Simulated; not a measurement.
# TiC: a point defect seen from the nuclei (Sn on a C site), part 3 of 3

How do the nuclei near a point defect see it? The defect is Sn on a C site in TiC (cell charge 0), first unrelaxed. The cell is a supercell built from an entry of the Crystallography Open Database (COD) (the entry's cell lengths or inner coordinates differ somewhat from later room-temperature determinations). Planned: a single point, then a relaxation, then r2SCAN.

DFT, PBE, plane-wave PAW, default files, scalar-relativistic, as far as a step names no other.

### Step 4. R2SCAN at the relaxed positions

The COD entry's cell or inner coordinates are ideal or old and differ from later refinements, so a difference from it is no clean test against experiment.

Input file input.yaml:

```yaml
crystal:
  lattice:
    - [0.0, 6.4779, 6.4779]
    - [6.4779, 0.0, 6.4779]
    - [6.4779, 6.4779, 0.0]
  atoms:
    - { symbol: Ti, position: [-0.0001753742, -0.0001753742, -0.0001753742] }
    - { symbol: Ti, position: [-0.020710342, -0.020710342, 0.3540436753] }
    - { symbol: Ti, position: [-0.0001753742, -0.0001753742, 0.6671927894] }
    - { symbol: Ti, position: [-0.020710342, 0.3540436753, -0.020710342] }
    - { symbol: Ti, position: [-0.020710342, 0.3540436753, 0.3540436753] }
    - { symbol: Ti, position: [0.0014210836, 0.3319122497, 0.6666666667] }
    - { symbol: Ti, position: [-0.0001753742, 0.6671927894, -0.0001753742] }
    - { symbol: Ti, position: [0.0014210836, 0.6666666667, 0.3319122497] }
    - { symbol: Ti, position: [0.0014210836, 0.6666666667, 0.6666666667] }
    - { symbol: Ti, position: [0.3540436753, -0.020710342, -0.020710342] }
    - { symbol: Ti, position: [0.3540436753, -0.020710342, 0.3540436753] }
    - { symbol: Ti, position: [0.3319122497, 0.0014210836, 0.6666666667] }
    - { symbol: Ti, position: [0.3540436753, 0.3540436753, -0.020710342] }
    - { symbol: Ti, position: [0.3335087076, 0.3335087076, 0.3335087076] }
    - { symbol: Ti, position: [0.3335087076, 0.3335087076, 0.666140544] }
    - { symbol: Ti, position: [0.3319122497, 0.6666666667, 0.0014210836] }
    - { symbol: Ti, position: [0.3335087076, 0.666140544, 0.3335087076] }
    - { symbol: Ti, position: [0.3319122497, 0.6666666667, 0.6666666667] }
    - { symbol: Ti, position: [0.6671927894, -0.0001753742, -0.0001753742] }
    - { symbol: Ti, position: [0.6666666667, 0.0014210836, 0.3319122497] }
    - { symbol: Ti, position: [0.6666666667, 0.0014210836, 0.6666666667] }
    - { symbol: Ti, position: [0.6666666667, 0.3319122497, 0.0014210836] }
    - { symbol: Ti, position: [0.666140544, 0.3335087076, 0.3335087076] }
    - { symbol: Ti, position: [0.6666666667, 0.3319122497, 0.6666666667] }
    - { symbol: Ti, position: [0.6666666667, 0.6666666667, 0.0014210836] }
    - { symbol: Ti, position: [0.6666666667, 0.6666666667, 0.3319122497] }
    - { symbol: Ti, position: [0.6666666667, 0.6666666667, 0.6666666667] }
    - { symbol: Sn, position: [0.1666666667, 0.1666666667, 0.1666666667] }
    - { symbol: C, position: [0.1666666667, 0.1666666667, 0.5011361969] }
    - { symbol: C, position: [0.1666666667, 0.1666666667, 0.8321971365] }
    - { symbol: C, position: [0.1666666667, 0.5011361969, 0.1666666667] }
    - { symbol: C, position: [0.1677459517, 0.4996402383, 0.4996402383] }
    - { symbol: C, position: [0.1666666667, 0.5011361969, 0.8321971365] }
    - { symbol: C, position: [0.1666666667, 0.8321971365, 0.1666666667] }
    - { symbol: C, position: [0.1666666667, 0.8321971365, 0.5011361969] }
    - { symbol: C, position: [0.1655873817, 0.833693095, 0.833693095] }
    - { symbol: C, position: [0.5011361969, 0.1666666667, 0.1666666667] }
    - { symbol: C, position: [0.4996402383, 0.1677459517, 0.4996402383] }
    - { symbol: C, position: [0.5011361969, 0.1666666667, 0.8321971365] }
    - { symbol: C, position: [0.4996402383, 0.4996402383, 0.1677459517] }
    - { symbol: C, position: [0.4996402383, 0.4996402383, 0.4996402383] }
    - { symbol: C, position: [0.5045482102, 0.5045482102, 0.8287851231] }
    - { symbol: C, position: [0.5011361969, 0.8321971365, 0.1666666667] }
    - { symbol: C, position: [0.5045482102, 0.8287851231, 0.5045482102] }
    - { symbol: C, position: [0.5045482102, 0.8287851231, 0.8287851231] }
    - { symbol: C, position: [0.8321971365, 0.1666666667, 0.1666666667] }
    - { symbol: C, position: [0.8321971365, 0.1666666667, 0.5011361969] }
    - { symbol: C, position: [0.833693095, 0.1655873817, 0.833693095] }
    - { symbol: C, position: [0.8321971365, 0.5011361969, 0.1666666667] }
    - { symbol: C, position: [0.8287851231, 0.5045482102, 0.5045482102] }
    - { symbol: C, position: [0.8287851231, 0.5045482102, 0.8287851231] }
    - { symbol: C, position: [0.833693095, 0.833693095, 0.1655873817] }
    - { symbol: C, position: [0.8287851231, 0.8287851231, 0.5045482102] }
    - { symbol: C, position: [0.833693095, 0.833693095, 0.833693095] }
kpoints:
  mp_grid: { grid: [3, 3, 3] }
scf:
  occupations: { method: fermi_dirac, width: 0.01 }
hamiltonian:
  xc: r2scan
  pseudopotentials: { kind: paw }
output:
  forces: true
  stress: true
  populations: true
  efg:
    quadrupole_moments_barn: { Ti: 0.247, Sn: -0.132 }
    contact_densities: true
```

The run is started by

```sh
$ dft run input.yaml --threads 1 --pin off --max-ram 3072MiB --backend cpu --events-out ev --progress --plain --runs-dir out
```

Output:

```text
Warning: RAYON_NUM_THREADS=1 ignored (pool sized by the plan → 1); use --threads N
Sn: output.efg is read without spin–orbit coupling, which moves field gradients at and beside such atoms by some per cent and up to a factor of two; PAW files take it under magnetization.noncollinear and magnetization.spin_orbit
Engine: dft, aarch64-unknown-linux-gnu
Pseudopotentials: kind: paw
Pseudopotential: Ti, paw, valence charge 12, recommended cutoff 500 eV (meta_gga), Ti.paw
Pseudopotential: Sn, paw, valence charge 14, recommended cutoff 500 eV (meta_gga), Sn.paw
Pseudopotential: C, paw, valence charge 4, recommended cutoff 500 eV (meta_gga), C.paw
Functional definition: r2SCAN
  parameter k0 = 0.174
  parameter k1 = 0.065
  parameter a1 = 4.9479
  exchange = r2scan_x(k0 = k0, k1 = k1, a1 = a1)
  correlation = r2scan_c
Crystal: 54 atoms, lattice volume = 543.667 Å³
Basis set: ecut = 500 eV, 13803 PW (Γ), exchange–correlation on 288×288×288 points (64 copies of the dense FFT grid, shifted against one another)
Bands: 275, of which v1, the nominal top of the filled ones, is band 221 counted from 1 (220 counted from 0)
Symmetry: 48 space group operations
Space group: Fm-3m (ITA 225), of the structure as read, at distance tolerance 8.2e-5 Å
k-points: 4 of 27
Non-local potential: Ti, projectors of the file, l = 0: 3, l = 1: 2, l = 2: 3, l = 3: 1
Non-local potential: Sn, projectors of the file, l = 0: 2, l = 1: 2, l = 2: 2, l = 3: 2
Non-local potential: C, projectors of the file, l = 0: 2, l = 1: 2, l = 2: 1
PAW form: soft (Blöchl's): semilocal exchange-correlation on the pseudo side does not see the compensation charge
PAW frozen core: Ti, regenerated for the run's functional (the file was generated under x = pbe(κ = 0.804, μ = 0.2195149727645171), c = pbe(β = 0.06672455060314922))
PAW frozen core: Sn, regenerated for the run's functional (the file was generated under x = pbe(κ = 0.804, μ = 0.2195149727645171), c = pbe(β = 0.06672455060314922))
PAW frozen core: C, regenerated for the run's functional (the file was generated under x = pbe(κ = 0.804, μ = 0.2195149727645171), c = pbe(β = 0.06672455060314922))
PAW one-centre angular grid: Ti, 590 points (default); XC on 160 Gauss nodes
PAW one-centre angular grid: Sn, 590 points (default); XC on 249 of its mesh's 2787 points in the sphere
PAW one-centre angular grid: C, 302 points (default); XC on 239 of its mesh's 2573 points in the sphere
Initial density: superposition of atomic densities (neutral atoms: chi_scale 0, normalization atom), corrected by the library's trained network
Initial wavefunctions: pseudopotential atomic-orbital guess
Functional: x = r2scan, c = r2scan; τ floored in thin density (d = 2e-4 eV/Å³)
SCF iter   1: F=—  HF=-80244.391474 eV  |F-HF|=—  |Δ(HF+E_count)|=         —  Δρ=1.84e-2  dr2=2.39e0  dr2_τ=3.84e0  ethr=1.77e-3  ⟨swp⟩=4.8  Hψ=4015  notcnv=0  defer=69
preconditioner: auto → Resta (q_TF=auto, 2.636 Å⁻¹)  ε∞=9.4  [insulator: Δε(μ)=0.270 eV  Ē_g=8.281 eV  σ=0.010 eV  W_gap=1.00  n_scr=168 (ndim 8)  ℏωp=23.9 eV  f_vac=0.000  D(μ)=0.00/eV (n_scr^D=0)  ε∞_Penn≈9.4]
SCF iter   2: F=—  HF=-80245.892789 eV  |F-HF|=—  |Δ(HF+E_count)|=    1.50e0  Δρ=6.71e-3  dr2=1.22e-1  dr2_τ=5.24e-2  ethr=5.41e-4  ⟨swp⟩=3.0  Hψ=2183  notcnv=0  defer=185
SCF iter   3: F=—  HF=-80245.927188 eV  |F-HF|=—  |Δ(HF+E_count)|=   3.44e-2  Δρ=3.90e-3  dr2=4.79e-2  dr2_τ=3.17e-3  ethr=2.77e-5  ⟨swp⟩=2.0  Hψ=1264  notcnv=0  defer=185
[... 4 lines left out ...]
SCF iter   8: F=—  HF=-80245.950502 eV  |F-HF|=—  |Δ(HF+E_count)|=   3.68e-4  Δρ=2.67e-5  dr2=2.84e-6  dr2_τ=1.84e-7  ethr=1.47e-8  ⟨swp⟩=2.0  Hψ=1424  notcnv=0  defer=185
SCF iter   9: F=—  HF=-80245.950508 eV  |F-HF|=—  |Δ(HF+E_count)|=   5.82e-6  Δρ=8.41e-6  dr2=4.13e-7  dr2_τ=2.63e-8  ethr=6.43e-10  ⟨swp⟩=3.0  Hψ=2216  notcnv=0  defer=185
SCF iter  10: F=-80245.950508 eV  HF=-80245.950508 eV  |F-HF|=1.13e-8  |Δ(HF+E_count)|=   2.44e-7  Δρ=2.20e-6  dr2=2.88e-8  dr2_τ=3.16e-9  ethr=2.26e-11  ⟨swp⟩=11.0  Hψ=4835  notcnv=0
[... 74 lines left out ...]
            electrostatic potential = -2533.199066 V   contact ρ = 56723.738408 e/Å³
  atom  26  Ti V_zz =    +1.047552   η = 0.8880   by run symmetry: allowed   C_q = +6.2564 MHz
            electrostatic potential = -2533.199066 V   contact ρ = 56723.738408 e/Å³
  atom  27  Ti V_zz =    -0.000000   η = 0.0000   by run symmetry: forbidden   C_q = -0.0000 MHz
            electrostatic potential = -2533.562874 V   contact ρ = 56725.006443 e/Å³
  atom  28  Sn V_zz =    +0.000000   η = 0.0000   by run symmetry: forbidden   C_q = -0.0000 MHz
            electrostatic potential = -8177.453110 V   contact ρ = 1235638.032678 e/Å³
  atom  29  C  V_zz =    -0.305075   η = 0.8231   by run symmetry: allowed
            electrostatic potential = -423.063529 V   contact ρ = 867.497626 e/Å³
  atom  30  C  V_zz =    -0.305075   η = 0.8231   by run symmetry: allowed
            electrostatic potential = -423.063529 V   contact ρ = 867.497626 e/Å³
  atom  31  C  V_zz =    -0.305075   η = 0.8231   by run symmetry: allowed
            electrostatic potential = -423.063529 V   contact ρ = 867.497626 e/Å³
  atom  32  C  V_zz =    -0.041262   η = 0.0000   by run symmetry: allowed
            electrostatic potential = -423.105211 V   contact ρ = 867.566125 e/Å³
  atom  33  C  V_zz =    -0.305075   η = 0.8231   by run symmetry: allowed
            electrostatic potential = -423.063529 V   contact ρ = 867.497626 e/Å³
  atom  34  C  V_zz =    -0.305075   η = 0.8231   by run symmetry: allowed
            electrostatic potential = -423.063529 V   contact ρ = 867.497626 e/Å³
  atom  35  C  V_zz =    -0.305075   η = 0.8231   by run symmetry: allowed
            electrostatic potential = -423.063529 V   contact ρ = 867.497626 e/Å³
  atom  36  C  V_zz =    -0.041262   η = 0.0000   by run symmetry: allowed
            electrostatic potential = -423.105211 V   contact ρ = 867.566125 e/Å³
  atom  37  C  V_zz =    -0.305075   η = 0.8231   by run symmetry: allowed
            electrostatic potential = -423.063529 V   contact ρ = 867.497626 e/Å³
  atom  38  C  V_zz =    -0.041262   η = 0.0000   by run symmetry: allowed
            electrostatic potential = -423.105211 V   contact ρ = 867.566125 e/Å³
  atom  39  C  V_zz =    -0.305075   η = 0.8231   by run symmetry: allowed
            electrostatic potential = -423.063529 V   contact ρ = 867.497626 e/Å³
  atom  40  C  V_zz =    -0.041262   η = 0.0000   by run symmetry: allowed
            electrostatic potential = -423.105211 V   contact ρ = 867.566125 e/Å³
  atom  41  C  V_zz =    -0.041262   η = 0.0000   by run symmetry: allowed
            electrostatic potential = -423.105211 V   contact ρ = 867.566125 e/Å³
  atom  42  C  V_zz =    -0.580365   η = 0.0000   by run symmetry: allowed
            electrostatic potential = -423.241278 V   contact ρ = 867.732465 e/Å³
  atom  43  C  V_zz =    -0.305075   η = 0.8231   by run symmetry: allowed
            electrostatic potential = -423.063529 V   contact ρ = 867.497626 e/Å³
  atom  44  C  V_zz =    -0.580365   η = 0.0000   by run symmetry: allowed
            electrostatic potential = -423.241278 V   contact ρ = 867.732465 e/Å³
  atom  45  C  V_zz =    -0.580365   η = 0.0000   by run symmetry: allowed
            electrostatic potential = -423.241278 V   contact ρ = 867.732465 e/Å³
  atom  46  C  V_zz =    -0.305075   η = 0.8231   by run symmetry: allowed
            electrostatic potential = -423.063529 V   contact ρ = 867.497626 e/Å³
  atom  47  C  V_zz =    -0.305075   η = 0.8231   by run symmetry: allowed
            electrostatic potential = -423.063529 V   contact ρ = 867.497626 e/Å³
  atom  48  C  V_zz =    -0.041262   η = 0.0000   by run symmetry: allowed
            electrostatic potential = -423.105211 V   contact ρ = 867.566125 e/Å³
  atom  49  C  V_zz =    -0.305075   η = 0.8231   by run symmetry: allowed
            electrostatic potential = -423.063529 V   contact ρ = 867.497626 e/Å³
  atom  50  C  V_zz =    -0.580365   η = 0.0000   by run symmetry: allowed
            electrostatic potential = -423.241278 V   contact ρ = 867.732465 e/Å³
  atom  51  C  V_zz =    -0.580365   η = 0.0000   by run symmetry: allowed
            electrostatic potential = -423.241278 V   contact ρ = 867.732465 e/Å³
  atom  52  C  V_zz =    -0.041262   η = 0.0000   by run symmetry: allowed
            electrostatic potential = -423.105211 V   contact ρ = 867.566125 e/Å³
  atom  53  C  V_zz =    -0.580365   η = 0.0000   by run symmetry: allowed
            electrostatic potential = -423.241278 V   contact ρ = 867.732465 e/Å³
  atom  54  C  V_zz =    -0.041262   η = 0.0000   by run symmetry: allowed
            electrostatic potential = -423.105211 V   contact ρ = 867.566125 e/Å³
--- Band table (eV) ---
[... 4 lines left out ...]
--- Löwdin populations: 54 sites ---
  site symbol       q [e]
[... 54 lines left out ...]
  spilling = 0.003157 (of n_electrons = 442.000000)
```

Run time: 3.8 min. Hardware: 1 thread of Arm Neoverse V1, shared host; peak memory 2.6 GiB.

State: gap on the mesh 0.26 eV, largest force 0.173 eV/Å, pressure 10.8 GPa.

Beside the values of step 3 (V_zz in 10²¹ V/m²):

| site | atoms | V_zz, PBE relaxed | V_zz, r2SCAN | η, PBE relaxed | η, r2SCAN |
| --- | --- | --- | --- | --- | --- |
| Sn | 28 | 0.00 | 0.00 | – | – |
| Ti2 | 2, 4, 5, … | 0.79 | 0.76 | 0.00 | 0.00 |
| C29 | 29, 30, 31, … | -0.32 | -0.31 | 0.60 | 0.82 |
| Ti1 | 1, 3, 7, … | 0.30 | 0.30 | 0.00 | 0.00 |
| C42 | 42, 44, 45, … | -0.63 | -0.58 | 0.00 | 0.00 |
| Ti6 | 6, 8, 9, … | -1.11 | 1.05 | 0.99 | 0.89 |
| C32 | 32, 36, 38, … | -0.036 | -0.041 | 0.00 | 0.00 |
| Ti27 | 27 | 0.00 | 0.00 | – | – |

The sizes of the gradients above 0.15 moved by 4 % in the median, 8 % at the site that moves most (small gradients counted from 0.15; C42, -0.63 to -0.58), with a change of sign at Ti6 (η is near 1 before and after, so this only swaps two nearly equal components). The cutoff follows the datasets, from 420 to 500 eV.

### Step 5. Simulated spectra, from step 3

⁴⁹Ti (I = 7/2, Q = 247.0 mb) at 7.05 T, Larmor frequency 17.0 MHz. Second-order quadrupolar shifts of the central transition; chemical shifts are not computed, so all sites share one zero.

| site | count | C_Q (MHz) | η | ν_Q (MHz) | δ_QIS (ppm) |
| --- | --- | --- | --- | --- | --- |
| Ti2 | 6 | 4.72 | 0.00 | 0.337 | -197.5 |
| Ti1 | 8 | 1.80 | 0.00 | 0.128 | -28.6 |
| Ti6 | 12 | -6.61 | 0.99 | 0.472 | -513.4 |
| Ti27 | 1 | 0 | – | 0 | 0.0 |

⁴⁹Ti central transition, static powder:

kHz, intensity and a bar:
```
    -46.0          1 
    -40.6          7 ##
    -35.2          8 ##
    -29.8          8 ##
    -24.4          9 ###
    -19.0         11 ###
    -13.6         19 ######
     -8.2         41 ############
     -2.8        100 ##############################
      2.6         78 #######################
      8.0         18 #####
     13.5          7 ##
     18.9          6 ##
     24.3          0
```

¹¹⁹Sn Mössbauer parameters. δ = α(ρ − ρ₀) against SnO₂, with ρ the contact density, α = 0.0988 mm s⁻¹ a₀³ and ρ₀ = 183191.44 a₀⁻³ from a line fitted to 8 measured compounds at this level (rms miss 0.12 mm/s); ΔE_Q = ½eQV_zz(1 + η²/3)^½ with Q = -0.132 b.

| site | count | ρ − ρ₀ (a₀⁻³) | δ (mm/s) | ΔE_Q (mm/s) |
| --- | --- | --- | --- | --- |
| Sn | 1 | 27.20 | 2.69 | 0.00 |

### Step 6. What came out

This closing draws on all 3 parts.

| quantity | value |
| --- | --- |
| state (step 3) | gap on the mesh 0.18 eV, largest force 0.004 eV/Å, pressure 11.6 GPa |
| V_zz by site, step 3 (10²¹ V/m²) | Sn 0.00, Ti2 0.79, C29 -0.32, Ti1 0.30, C42 -0.63, Ti6 -1.11, C32 -0.036, Ti27 0.00 |
| largest C_Q in size, step 3 | 6.61 MHz, ⁴⁹Ti at Ti6 |
| step 3 (ions relaxed) against step 2 | 46 % in the median, over a factor of two at the site that moves most (small gradients counted from 0.15; Ti6, -0.084 to -1.11), with a change of sign at C29, C42 |
| step 4 (r2SCAN) against step 3 | 4 % in the median, 8 % at the site that moves most (small gradients counted from 0.15; C42, -0.63 to -0.58), with a change of sign at Ti6 (η is near 1 before and after, so this only swaps two nearly equal components) |

In words: The largest gradient sits at Ti6 (6 C at 2.14–2.17 Å). The runs allow no spin. The relaxation kept the symmetry Fm-3m, so a distorted place of lower energy may have been missed. Moves of at most 0.27 Å on relaxation changed gradients by over a factor of two in size at the worst site (46 % in the median) (gradients over 0.15 counted), so at some sites the starting positions were a poor guide. Going from PBE relaxed to r2SCAN moves the gradients by up to 8 % in size. At 7.05 T the ⁴⁹Ti line of the largest coupling listed spans about 19 kHz under magic-angle spinning and 65 kHz static, from the quadrupolar part alone (no shift anisotropy). The ¹¹⁹Sn isomer shift is 2.69 mm/s against SnO₂. The defect repeats with the cell of 54 atoms, so it feels its images: sites between two images don't show the values beside a lone defect, and zeros or small values of η there can come from the images' arrangement. The relaxation keeps the site symmetry m-3m of the start, so the impurity can't leave its site; a start off the site could end lower. With a gap of 0.2 eV on this mesh, small gradients can still move by 0.1 × 10²¹ V/m² or more as the k-mesh gets denser. The cell keeps the host's lattice, where the PBE pressure is 12 GPa. The program warns that gradients near heavy atoms lack spin–orbit coupling.
